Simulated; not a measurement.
What does this script print? It uses the program's Python interface.

`inpd3.py`:
```python
"""k-point test for InPd3."""

import dft as az
import matplotlib.pyplot as plt


def main() -> None:
    system = (
        az.Lattice.of([4.004903, 0.0, 0.0], [0.0, 4.004903, 0.0], [0.0, 0.0, 4.004903])
        .atom("In", [0.0, 0.0, 0.0])
        .atom("Pd", [0.5, 0.5, 0.0])
        .atom("Pd", [0.0, 0.5, 0.5])
        .atom("Pd", [0.5, 0.0, 0.5])
    )

    base = (
        system.calculation()
        .functional("lda")
        .pseudopotentials("paw")
        .basis(450)
        .occupations("fermi_dirac", width=0.1)
    )

    rows = []
    for value in [(2, 2, 2), (3, 3, 3), (4, 4, 4), (5, 5, 5), (6, 6, 6), (7, 7, 7)]:
        data = base.kpoints(mesh=value).run(threads=1).report
        rows.append((value, data["free_energy_ev"] / len(data["lattice"]["sites"]), data["n_iterations"], data["n_kpoints"]))

    print("        mesh   F/atom (eV)    iterations      k-points")
    for row in rows:
        print(f"{str(row[0]):>12s}  {row[1]:12.5f}  {row[2]:12d}  {row[3]:12d}")

    # differences from the last row
    for row in rows[:-1]:
        shift = 1000 * (row[1] - rows[-1][1])
        print(f"{row[0]}: {shift:+.2f} meV/atom" + ("  (within 5 meV)" if abs(shift) < 5 else ""))
    plt.figure(figsize=(4.5, 3))
    plt.plot([str(row[0]) for row in rows], [1000 * (row[1] - rows[-1][1]) for row in rows], "o-")
    plt.xlabel("mesh")
    plt.ylabel("F - F(last) (meV/atom)")
    plt.tight_layout()
    plt.savefig("kconv.png", dpi=100)


if __name__ == "__main__":
    main()
```

Output of `python inpd3.py`:
```text
        mesh   F/atom (eV)    iterations      k-points
   (2, 2, 2)   -6498.11471             7             4
   (3, 3, 3)   -6498.17310             6             4
   (4, 4, 4)   -6498.19275             7            10
   (5, 5, 5)   -6498.17529             7            10
   (6, 6, 6)   -6498.17633             7            20
   (7, 7, 7)   -6498.17297             7            20
(2, 2, 2): +58.25 meV/atom
(3, 3, 3): -0.14 meV/atom  (within 5 meV)
(4, 4, 4): -19.78 meV/atom
(5, 5, 5): -2.33 meV/atom  (within 5 meV)
(6, 6, 6): -3.36 meV/atom  (within 5 meV)
```

From 5×5×5 on it stays within 5 meV an atom of the value at 7×7×7; the first row (2×2×2) is off by 58.3 meV and the last but one by 3.36 meV. That rests on few rows after larger swings, so the series isn't shown to be converged. This holds for F at a smearing of 0.1 eV; a narrower one needs a denser mesh. It goes up and down, since the sum over k-points isn't variational.

Caveats:
- A row within the bound is followed by one outside it, so the series isn't shown to be converged.
- This cell is a computed structure, which may not be the phase found in nature.
- Shifts are counted from the finest mesh, which is itself no proven limit.
- Wall time of the script: 7.4 s on 1 thread of AMD EPYC 7R43 64-Core Processor (Zen 3), on a shared host, peak memory 0.47 GiB.
